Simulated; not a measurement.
## Zr2BN under changes of volume

One of the cells (13.334 Å³/atom); the others are scaled copies at fixed shape and fractional positions:

```xyz
4
Lattice="1.6678 0.9629 5.5354 -1.6678 0.9629 5.5354 0.0000 -1.9258 5.5354" Properties=species:S:1:pos:R:3 pbc="T T T"
Zr    0.0000    0.0000   12.4138
Zr    0.0000    0.0000    4.1925
N     0.0000    0.0000    0.0000
B     0.0000    0.0000    8.3032
```

The cell comes from a database or a generator and needn't be the stable form of this composition.

| Item | Value |
| --- | --- |
| Program | unnamed code |
| Functional | LDA |
| Potentials or basis | all-electron LAPW, scalar-relativistic |
| Cutoff | 248 eV (chosen from the basis error) |
| Basis error allowed | 0.002 eV/atom |
| k mesh | 9 × 9 × 9 |
| Occupations | fermi-dirac, width 0.05 eV |
| Spin | no spin polarisation |

```tsv
volume (Å³/atom)	energy over the lowest point (meV/atom)	pressure (GPa)	largest force (eV/Å)
12.534	2.26	3.8	0.384
12.801	0.00	-1.0	0.359
13.067	?	?	?
13.334	17.75	-9.3	0.306
13.601	36.29	-12.9	0.280
13.867	60.41	-16.0	0.253
14.134	89.55	-18.9	0.227
```

Task: What does the run at 13.067 Å³/atom give?

Result: Energy over the lowest point 5.42 meV/atom; pressure -5.4 GPa; largest force 0.333 eV/Å.

Worked out: A Birch-Murnaghan fit of order 3 (a polynomial in V^(-2/3)) to the other rows has its minimum at 12.74 Å³/atom with B0 = V·E''(V) = 226 GPa and B' = 4.1 at fixed shape and positions, which overstates the stiffness. It gives 5.40 meV/atom at 13.067 Å³/atom, against the run's 5.42, and -dE/dV = -5.4 GPa, against -5.4.

Energies are extrapolated to zero smearing.

Run times: 7 timed runs behind this (LDA single point; inputs of 4 atoms) needed 26 to 27 s of wall time each (median 27 s), on 2 threads of Arm Neoverse V2. Launch command: `dft run input.yaml --threads 2 --pin off --max-ram 8192MiB --backend cpu --events-out ev --progress --plain --runs-dir out`. The hosts were shared, and the program was a development build.
